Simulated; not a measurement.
Input and command of a plane-wave DFT calculation:

```yaml
crystal:
  lattice:
    - [4.9152816296, 0.0, 0.0]
    - [0.0, 5.4220874143, 0.0]
    - [0.0, 0.0, 25.926851909]
  atoms:
    - { symbol: O, position: [0.7268435887, 0.779771652, 0.3085604078] }
    - { symbol: O, position: [0.931090104, 0.220228348, 0.3309163331] }
    - { symbol: Si, position: [0.2330595199, 0.3333333333, 0.3401057702] }
    - { symbol: Si, position: [0.7330595199, 0.0, 0.3512311528] }
    - { symbol: O, position: [0.431090104, 0.1131049854, 0.3604205899] }
    - { symbol: O, position: [0.2268435887, 0.5535616813, 0.3827765151] }
    - { symbol: O, position: [0.8420663073, 0.8868950146, 0.4054042375] }
    - { symbol: Si, position: [0.0338809602, 0.6666666667, 0.4277601627] }
    - { symbol: O, position: [0.8420663073, 0.4464383187, 0.4501160878] }
    - { symbol: O, position: [0.2297436826, 0.7728703875, 0.4730611379] }
    - { symbol: O, position: [0.433986764, 0.2133528135, 0.4937531784] }
    - { symbol: Si, position: [0.7357008884, 0.3264992191, 0.5037831734] }
    - { symbol: Si, position: [0.236408118, -0.0036165836, 0.5154428434] }
    - { symbol: O, position: [0.9351925406, 0.1092187522, 0.5236434853] }
    - { symbol: O, position: [0.7115868539, 0.545843048, 0.5471299067] }
    - { symbol: O, position: [0.3462162775, 0.8785310264, 0.5693517639] }
    - { symbol: Si, position: [0.4484226511, 0.6031593992, 0.5837795984] }
    - { symbol: O, position: [0.3070007285, 0.4178739687, 0.6187889346] }
    - { symbol: F, position: [1.1655939618, 0.5119262942, 0.6997860417] }
    - { symbol: F, position: [0.8777116898, 0.510516684, 0.6997860417] }
basis:
  ecutwfc: 420
kpoints:
  mp_grid: { grid: [3, 3, 1] }
hamiltonian:
  xc: pbe
  dispersion: d3bj
scf:
  occupations: { method: gaussian, width: 0.05 }
output:
  forces: true
  eigenvalues: true
  write_density: true
  write_potential: true
  elf: true
  volumetric_format: npy
relax:
  adjacent_minimum: "off"
  f_tol: 0.04
  max_steps: 100
  constraints: [{ sites: [0, 1, 2, 3, 4, 5, 6, 7, 8] }]
efield:
  axis: 3
  dipole_correction: true
  ramp_width: 0.04
```

```bash
dft run input.yaml --threads 2 --pin off --max-ram 6144MiB --backend cpu --events-out ev --progress --plain --runs-dir out
```

Processor: Arm Neoverse V2, 2 threads, on a host shared with other jobs.

Q: Estimate time, memory and problem size.

A: About 18 min on 2 threads of Arm Neoverse V2, with other jobs on the host, peak memory 1.2 GiB. It solves 75 bands at 5 k points (the mesh reduced by the symmetry that the task leaves, which can be less than the crystal's) with about 13465 plane waves, in 556 SCF iterations over 46 ionic steps.
